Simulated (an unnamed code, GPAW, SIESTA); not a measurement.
ZrPbO3: 3 runs at one level of theory

```xyz
5
Lattice="4.2089 0.0000 0.0000 0.0000 4.2089 0.0000 0.0000 0.0000 4.2089" Properties=species:S:1:pos:R:3 pbc="T T T"
Pb    2.1045    2.1045    2.1045
Zr    0.0000    0.0000    0.0000
O     0.0000    2.1045    0.0000
O     0.0000    0.0000    2.1045
O     2.1045    0.0000    0.0000
```

The cell is a database's computed one, not the measured one.

Alike in all runs: task equation of state; functional PBEsol; k mesh 6 × 6 × 6; occupations fermi-dirac, width 0.05 eV; no spin polarisation; no spin-orbit coupling.

```csv
program and potentials,plane-wave cutoff (eV),notes,equilibrium volume (Å³/atom),bulk modulus (GPa)
"SIESTA, files PseudoDojo sr-pbesol-0.4.1-standard, DZP (energy shift 0.003 Ry; two zetas on semicore shells)",-,atomic basis,14.44,165.4
"GPAW, PAW data sets generated for this functional",800,-,14.12,168.5
"unnamed code, all-electron LAPW, scalar-relativistic",-,-,14.20,169.5
```

The equilibrium volume spans 14.12 (GPAW, PAW data sets generated for this functional) to 14.44 Å³/atom (SIESTA, files PseudoDojo sr-pbesol-0.4.1-standard, DZP (energy shift 0.003 Ry; two zetas on semicore shells)), with all-electron results at 14.20. The bulk modulus spans 165.4 (SIESTA, files PseudoDojo sr-pbesol-0.4.1-standard, DZP (energy shift 0.003 Ry; two zetas on semicore shells)) to 169.5 GPa (unnamed code, all-electron LAPW, scalar-relativistic), with all-electron results at 169.5. Rows in atomic bases carry the error of their basis and grid, which can be large.

The functional is the same throughout but for its coding, so the spread measures potentials, basis and numerics; runs on potential files found faulty are left out.

Wall-clock times with 5 atoms in the input: PBEsol equation of state in the unnamed code, 76 s on 4 threads of Arm Neoverse V1. Each time covers all that its run computed. The hosts were shared with other jobs. The unnamed code was a development build.
